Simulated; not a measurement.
**Sc2Al: tests of the settings**

The task here is to estimate one member of a computed series from the others.

Program: an electronic-structure code. Level of theory: DFT r2SCAN, scalar-relativistic, plane waves, PAW for the base; runs at other levels say so in their headings and inputs. These are calculated values, not measurements.

1 further run of the same task is left out (set aside as unsound or not needed). Runs told in other sessions of the task aren't counted.

**The system as given**

Symmetry: P6_3/mmc, No. 194, hexagonal system. The conventional cell has a = 4.893 Å, b = 4.893 Å, c = 6.161 Å, α = 90.00°, β = 90.00°, γ = 120.00°. Around Sc (site symmetry -3m) lie 8 Sc at 3.08 to 3.22 Å and 6 Al at 3.22 Å. Around Sc (site symmetry -6m2) lie 5 Al at 2.82 to 3.08 Å and 6 Sc at 3.22 Å. Al (site symmetry -6m2) has 11 Sc at 2.82 to 3.22 Å in its first shell of neighbours.

As a file:

```
Sc Al
1.0
     4.89261    0.00000    0.00000
    -2.44631    4.23713    0.00000
     0.00000    0.00000    6.16142
Sc Al
4 2
Direct
  0.00000 0.00000 0.00000
  0.00000 0.00000 0.50000
  0.33333 0.66667 0.75000
  0.66667 0.33333 0.25000
  0.33333 0.66667 0.25000
  0.66667 0.33333 0.75000
```

Source of the structure: the Materials Project (structure only). It is taken as it stands there.

**The base run, which the others are set against**

input.yaml reads:

```yaml
crystal:
  lattice:
    - [4.8926114005, 0.0, 0.0]
    - [-2.4463057002, 4.2371257637, 0.0]
    - [0.0, 0.0, 6.16142057]
  atoms:
    - { symbol: Sc, position: [0.0, 0.0, 0.0] }
    - { symbol: Sc, position: [0.0, 0.0, 0.5] }
    - { symbol: Sc, position: [0.33333333, 0.66666667, 0.75] }
    - { symbol: Sc, position: [0.66666667, 0.33333333, 0.25] }
    - { symbol: Al, position: [0.33333333, 0.66666667, 0.25] }
    - { symbol: Al, position: [0.66666667, 0.33333333, 0.75] }
basis:
  ecutwfc: 500
kpoints:
  mp_grid: { grid: [12, 12, 6] }
hamiltonian:
  xc: r2scan
scf:
  occupations: { method: gaussian, width: 0.1 }
output:
  forces: true
  stress: true
  eigenvalues: true
  populations: true
  write_density: true
  write_potential: true
  elf: true
  volumetric_format: npy
```

It was run beforehand and gave: -1607.5817 eV/atom at zero smearing, pressure -0.13 GPa, largest force 0.000 eV/Å, no gap on the mesh, in 8 SCF cycles and 31 s.

Set-up of the first run:

input.yaml reads:

```yaml
crystal:
  lattice:
    - [4.8926114005, 0.0, 0.0]
    - [-2.4463057002, 4.2371257637, 0.0]
    - [0.0, 0.0, 6.16142057]
  atoms:
    - { symbol: Sc, position: [0.0, 0.0, 0.0] }
    - { symbol: Sc, position: [0.0, 0.0, 0.5] }
    - { symbol: Sc, position: [0.3333333333, 0.6666666667, 0.75] }
    - { symbol: Sc, position: [0.6666666667, 0.3333333333, 0.25] }
    - { symbol: Al, position: [0.3333333333, 0.6666666667, 0.25] }
    - { symbol: Al, position: [0.6666666667, 0.3333333333, 0.75] }
basis:
  ecutwfc: 420
kpoints:
  mp_grid: { grid: [12, 12, 6] }
hamiltonian:
  xc: lda
scf:
  occupations: { method: gaussian, width: 0.1 }
output:
  forces: true
  stress: true
  eigenvalues: true
relax:
  adjacent_minimum: "off"
  f_tol: 0.01
  max_steps: 60
  cell: { stress_tol: 0.05 }
```

The run is started by

```sh
$ dft run input.yaml --threads 1 --pin off --max-ram 2560MiB --backend cpu --events-out ev --progress --plain --runs-dir out
```

Steps of the session up to this table: Relaxation, functional: LDA; Relaxation, functional: PBEsol; Relaxation, functional: PBE; Relaxation, functional: r2SCAN.

One table of the session follows, with a row left open; its other results are not shown here.

It belongs to the step «What the functional of a full relaxation changes». 

| functional | a (Å) | c (Å) | volume (Å³/atom) |
| --- | --- | --- | --- |
| LDA | 4.796 | 6.004 | 19.93 |
| PBEsol | 4.851 | 6.085 | 20.67 |
| PBE | ? | ? | ? |
| r2SCAN | 4.888 | 6.163 | 21.26 |

Q: Estimate the row for PBE from the others.

**Answer.** a (Å): 4.899; c (Å): 6.160; volume (Å³/atom): 21.34. In the column «a (Å)» it is the highest.

Wall times with 6 atoms in the input, where recorded: PBE cell relaxation, 47 s; LDA cell relaxation, 54 s; r2SCAN single point, 57 s; PBEsol cell relaxation, 60 s; r2SCAN cell relaxation, 1.7 min. They ran on one thread of Intel Xeon Platinum 8259CL (Skylake/Cascade Lake) or virtual AMD Turin (Zen 5). This isn't a like-for-like benchmark. The hosts were shared with other jobs. The program was a development build.
